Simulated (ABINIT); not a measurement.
AgI:

```
CELL_PARAMETERS angstrom
0.00000 3.23650 3.23650
3.23650 0.00000 3.23650
3.23650 3.23650 0.00000
ATOMIC_POSITIONS crystal
I 0.75000 0.75000 0.75000
Ag 0.00000 0.00000 0.00000
```

Measurements of this composition are mostly on another form, of space group No. 229.

Base run:

```yaml
Program: ABINIT 10.8.3 (patched build)
Functional: PBE
Potentials_or_basis: PseudoDojo NC SR PBE v0.4.1 standard
Cutoff: 1088 eV
k_mesh: 5 × 5 × 5
Occupations: fermi-dirac, width 0.05 eV
Spin: no spin polarisation
```

Its results: band gap on the k mesh 1.34 eV, direct; pressure 2.3 GPa.

Question: The run is repeated on the same cell with these changes: functional from PBE to AM05; potentials or basis from PseudoDojo NC SR PBE v0.4.1 standard to PseudoDojo NC SR PBEsol v0.4 stringent; cutoff from 1088 eV to 1007 eV; valence electrons from 26 to 36. What comes out?

Answer: Band gap on the k mesh 1.32 eV, direct; pressure 0.0 GPa.

Caveats: spin-orbit coupling is left out, which moves the levels of the heavy elements; the potentials were made for another functional, which shifts forces and pressure (some runs).

Wall-clock times with 2 atoms in the input: PBE single point, 41 s; AM05 single point, 50 s. They ran on one thread of Arm Neoverse V1. Launch command: `abinit run.abi > log 2>&1`. Each time covers all that its run computed. The hosts were shared, so the times are rough.
